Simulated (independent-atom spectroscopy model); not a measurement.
Calculated: refractive index n = 1 − δ + i β from Henke atomic scattering factors, independent atoms; the tables cover 30 eV to 30 keV.

The intended calculation: K₂GeF₆, density 3.457 g/cm³, photon energy 12398.4 eV.

Task: This was typed. What does the program do?

```yaml
formula: K6GeF2
density: 3.457   # g/cm3
photon_energy: 12398.4   # eV
```

Result: It runs and returns δ = 4.455e-06, β = 1.726e-07. The atom counts were typed in reverse order, K₆GeF₂ for K₂GeF₆. The sound input gives δ = 4.358e-06 and β = 1.565e-07.
